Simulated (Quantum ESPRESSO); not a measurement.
Crystal: HfS2.

```
CELL_PARAMETERS angstrom
3.63966 0.00000 0.00000
-1.81983 3.15204 0.00000
0.00000 0.00000 6.05556
ATOMIC_POSITIONS crystal
Hf 0.00000 0.00000 0.00000
S 0.33333 0.66667 0.23605
S 0.66667 0.33333 0.76395
```

The cell is a database's computed one.

```yaml
Program: Quantum ESPRESSO 7.5
Task: phonons
Functional: PBE
Potentials_or_basis: PseudoDojo 0.4.1 SR PBE standard
Cutoff: 789 eV
Density_cutoff: 3157 eV
k_mesh: 6 × 6 × 4, shifted
Occupations: fermi-dirac, width 0.05 eV
Spin: no spin polarisation
Mixing_beta: 0.5
Most_SCF_iterations: 120
SCF_threshold: 6e-10 Ry
```

The cell and the atoms were relaxed first, to 25.41 Å³/atom (a = 3.654 Å, b = 3.654 Å, c = 6.595 Å, α = 90.00°, β = 90.00°, γ = 120.00°), and the response was taken there.

```
Hf S
1.0
     3.65365    0.00000    0.00000
    -1.82682    3.16415    0.00000
     0.00000    0.00000    6.59485
Hf S
1 2
Direct
  0.00000 0.00000 0.00000
  0.33333 0.66667 0.21879
  0.66667 0.33333 0.78121
```

The first run showed a gap, so the response started from a second, tighter run with fixed occupations.

Problem. Where do the zone-centre optical modes lie?

Solution. Eu at 136 cm⁻¹ (IR); Eg at 250 cm⁻¹ (Raman); A2u at 301 cm⁻¹ (IR); A1g at 315 cm⁻¹ (Raman). Polar modes are given without the macroscopic field (transverse values).

Optical modes at Γ, degenerate ones joined, polar ones without the macroscopic field:
| cm⁻¹ | components | symmetry | active in | IR intensity, summed ((D/Å)²/amu) |
| --- | --- | --- | --- | --- |
| 136 | 2 | Eu | IR | 51.69 |
| 250 | 2 | Eg | Raman | 0.00 |
| 301 | 1 | A2u | IR | 1.02 |
| 315 | 1 | A1g | Raman | 0.00 |

Caveat: the layers were relaxed without a dispersion term, so their spacing and the soft interlayer modes are unreliable; this functional lacks dispersion, which binds the layers, so the pressure and a relaxed spacing across them are unreliable.

The PBE phonon run behind this took 14 min on one thread of Arm Neoverse V2. The host was shared, so the time is rough.
